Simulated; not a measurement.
SrHg: strain energy, fitted

SrHg, Pm-3m, a = 4.016 Å. The structure is a Materials Project entry; whether it is the stable form wasn't checked. The program: PBE, PAW, 420 eV, Γ-centred 10×10×10 mesh on 2 atoms, Gaussian smearing 0.10 eV; no spin polarisation. Series: shear of c along a, cell held, atoms fixed by symmetry; x is the strain in per cent (engineering shear). y is the free energy over the unstrained cell, V0 = 32.389 Å³/atom. Symmetry makes y even in x.

```tsv
x (%)	y (meV/atom)
0.0	0.00
1.5	0.38
3.0	1.54
4.5	3.50
6.0	6.30
9.0	?
```

Task: Fit y = c2 x² + c4 x⁴ to the other rows, turn c2 into a modulus, and predict the missing energy.

Result: Least squares on the rows shown. y = 0.1699 x² + 0.0001416 x⁴. In eV per unit strain² c2 is 1.699; this is the shear stiffness (E = ½ C V0 γ²): 2 × 1.699 × 160.2 / (32.389) = 16.8 GPa. At x = 9.0 the fit asked for gives 14.69 meV/atom. The run gave 14.57 meV/atom, so the fit is 0.12 meV/atom too high, a small miss on the scale of the series. The form still works here, 50 % of the fitted range beyond its end.

Spin–orbit coupling is left out, which can shift energies with elements as heavy as these.

Timing: 6 of the runs behind this (PBE single point; inputs of 2 atoms) took 3 to 16 s of wall time each (median 15 s), on one thread (processor not recorded). The program was a development build.
